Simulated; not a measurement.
Write the native input for the program that does the following.

```yaml
Task: single point
Functional: PBE
Potentials_or_basis: built-in PAW
Cutoff: "420 eV (not typed: the program's choice for these potentials)"
k_mesh: 5 × 5 × 5
Occupations: fermi-dirac, width 0.05 eV
Spin: collinear spin, ferromagnetic start
Starting_moments: "[1.0, 0.0, 0.0, 0.0, 0.0] μB"
Fixed_moment: 1 μB
```

KMnF3:

```xyz
5
Lattice="4.1893 0.0000 0.0000 0.0000 4.1893 0.0000 0.0000 0.0000 4.1893" Properties=species:S:1:pos:R:3 pbc="T T T"
Mn    0.0000    0.0000    0.0000
K     2.0947    2.0947    2.0947
F     0.0000    0.0000    2.0947
F     0.0000    2.0947    0.0000
F     2.0947    0.0000    0.0000
```

These files were run (other wordings do the same):

input.yaml

```yaml
crystal:
  lattice:
    - [4.1893, 0.0, 0.0]
    - [0.0, 4.1893, 0.0]
    - [0.0, 0.0, 4.1893]
  atoms:
    - { symbol: Mn, position: [0.0, 0.0, 0.0], spin: 1.0 }
    - { symbol: K, position: [0.5, 0.5, 0.5] }
    - { symbol: F, position: [0.0, 0.0, 0.5] }
    - { symbol: F, position: [0.0, 0.5, 0.0] }
    - { symbol: F, position: [0.5, 0.0, 0.0] }
hamiltonian:
  xc: pbe
  pseudopotentials: { kind: paw }
magnetization:
  spin_polarized: true
  initial_magnetization: 1.0
  spin_locking: { lock_magnetization: hard }
kpoints:
  mp_grid: { grid: [5, 5, 5] }
scf:
  occupations: { method: fermi_dirac, width: 0.05 }
  lower_state_search: "off"
output:
  forces: true
  stress: true
  eigenvalues: true
  write_density: true
  write_potential: true
  elf: true
  volumetric_format: npy
```

Potentials or basis: built-in PAW.

Launch:

```bash
$ dft run input.yaml --threads 2 --pin off --max-ram 5632MiB --backend cpu --events-out ev --progress --plain --runs-dir out
```

Results of the run:

```
Pressure        : -3.3 GPa
Net moment      : 1.00 μB per cell
Absolute moment : 1.81 μB per cell
Site moments    : Mn +0.79; K -0.00; F +0.02 μB
```

Caveat: the pressure holds a Pulay correction of +0.5 GPa for the finite cutoff; the total moment is fixed, so each spin has its own Fermi level; a cell with one magnetic atom can't hold antiferromagnetic order, which such compounds often take; the thresholds are loose for stress.

Run time: 2.2 s on 2 threads of Intel(R) Xeon(R) Platinum 8488C (Sapphire Rapids) (shared host), peak memory 0.4 GiB.
